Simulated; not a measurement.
# Two runs on GdIn

Structure from Materials Project entry mp-21005 (possibly hypothetical), not relaxed further. The listed cell was then made from it by scaling, straining or moving an atom.

First run: DFT, PBEsol, PAW with the program's default frozen-core files, scalar-relativistic.

Command: `dft run input.yaml --threads 1 --pin off --max-ram 3072MiB --backend cpu --events-out ev --progress --plain --runs-dir out` The run took 23 s on 1 thread of Arm Neoverse V1, with other jobs on the host.

```yaml
crystal:
  lattice:
    - [3.79965897, 0.0569948846, 0.0569948846]
    - [0.0569948846, 3.79965897, 0.0569948846]
    - [0.0569948846, 0.0569948846, 3.79965897]
  atoms:
    - { symbol: Gd, position: [0.0, 0.0, 0.0], spin: 7.0 }
    - { symbol: In, position: [0.5, 0.5, 0.5] }
magnetization:
  spin_polarized: true
kpoints:
  mp_grid: { grid: [9, 9, 9] }
scf:
  occupations: { method: fermi_dirac, width: 0.05 }
hamiltonian:
  xc: pbesol
  pseudopotentials: { kind: paw }
output:
  forces: true
  stress: true
  eigenvalues: true
  efg: { contact_densities: true }
```

Result: converged; pressure -2.19 GPa; moment 7.21 μB; 10 SCF iterations.

Where the f shell is localised, expect the real compound to differ from this run without U.

No spin–orbit coupling, which matters for the heavy atoms here.

The input is then changed:

```diff
@@ -13,4 +13,5 @@
 scf:
   occupations: { method: fermi_dirac, width: 0.05 }
+  mixing: { preconditioner: none }
 hamiltonian:
   xc: pbesol
```

Task: What does the second run give?

Result: It converged; energy at zero smearing 0.0 meV/atom from the first run; pressure -2.19 GPa; moment 7.21 μB; 10 SCF iterations.
